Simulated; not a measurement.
**BaS2: computed properties**

Computed with DFT LDA, scalar-relativistic, plane waves, PAW.

Cutoff 420 eV; k points 8×8×4 on the computed 6-atom cell (Γ-centred); Gaussian smearing, width 0.02 eV; no spin polarisation.

The structure is relaxed at this level of theory with its symmetry kept. Whether it is the stable form of this composition wasn't checked.

The structure is monoclinic, space group C2/c (No. 15). The conventional cell has a = 8.985 Å, b = 4.638 Å, c = 8.892 Å, α = 90.00°, β = 117.87°, γ = 90.00°. Around Ba (site symmetry 2) lie 8 S at 3.07 to 3.18 Å. S (site symmetry 1) has 1 S at 2.11 Å as nearest neighbours.

* Volume per atom: 27.30 Å³
* Formation energy from the elements' standard states (uncorrected): -1.531 eV/atom
* Kohn–Sham band gap: 1.36 eV, indirect from L2 to Y2
* Löwdin character of the top 1 eV of the valence band: S 3p 92 %, unprojected 5 %
* Löwdin character of the lowest 1 eV of the conduction band: S 3p 73 %, S 3s 12 %, unprojected 13 %
* Electron masses at the edge by Cartesian direction of the standard setting (m_e; degenerate bands sorted by energy; no spin-orbit coupling): x: 0.18; y: 0.42; z: 3.6
* Hole masses at the edge by Cartesian direction of the standard setting (m_e; degenerate bands sorted by energy; no spin-orbit coupling): x: 0.60; y: 3.1; z: 5.0
* Bulk modulus: 44 GPa
* Its pressure derivative: 3.3
* Bader charges (e): Ba (2 in the cell) 1.38, S (4 in the cell) -0.69

Spin-orbit coupling is left out, which matters for the bands of heavy elements.

Time and hardware: 9 of the runs behind this took 1.2 s to 2.1 min of wall time each (median 63 s), on 1 to 8 threads of Arm Neoverse V2 (where recorded). Among them: LDA fixed-volume relaxation (4 runs), 60 s to 2 min each on one thread; LDA cell relaxation, 1.9 min on one thread; LDA single point, 2.1 min on one thread. Each time covers all that its run computed. Some hosts were shared, and the program was a development build.
